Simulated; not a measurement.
The system is Bi2S2O.

```
CELL_PARAMETERS angstrom
3.95410 0.00000 0.00000
0.00000 3.95410 0.00000
0.00000 0.00000 14.05058
ATOMIC_POSITIONS crystal
Bi 0.00000 0.50000 0.41091
Bi 0.50000 0.00000 0.58909
Bi 0.50000 0.00000 0.13350
Bi 0.00000 0.50000 0.86650
S 0.50000 0.00000 0.31251
S 0.00000 0.50000 0.68749
S 0.00000 0.50000 0.10569
S 0.50000 0.00000 0.89431
O 0.50000 0.50000 0.50000
O 0.00000 0.00000 0.50000
```

The cell comes from a database or a generator and needn't be the stable form of this composition.

Base run:

| Quantity | Value |
| --- | --- |
| Program | unnamed code |
| Functional | PBE0 |
| Potentials or basis | built-in PAW |
| Cutoff | 420 eV |
| Density cutoff | 1680 eV |
| k mesh | 4 × 4 × 2 |
| Occupations | fixed |
| Spin | no spin polarisation |

Its results: band gap on the k mesh 2.00 eV, direct; largest force 0.238 eV/Å.

The run is repeated on the same cell with these changes: functional from PBE0 to HSE06; level from pbe0 to hse06. What comes out?

Band gap on the k mesh 1.39 eV, direct; largest force 0.211 eV/Å.

Caveats: the k mesh misses the band edges, so the gap on the mesh is wider than the one along the path; spin-orbit coupling is left out, which as a rule narrows the gap of such compounds by several tenths of an eV; the PAW data sets come from PBE, with cores solved anew for the run's functional, which leaves a small shift of forces and pressure.

Not every run made on this cell is shown here.

Wall time of the runs with 10 atoms in the input: PBE0 band structure, 47 s; HSE06 band structure, 52 s. They ran on one NVIDIA H100 GPU, with 2 threads of AMD EPYC 7R13 (Zen 3). This isn't a like-for-like benchmark. The hosts were shared, so the times are rough. The program was a development build.
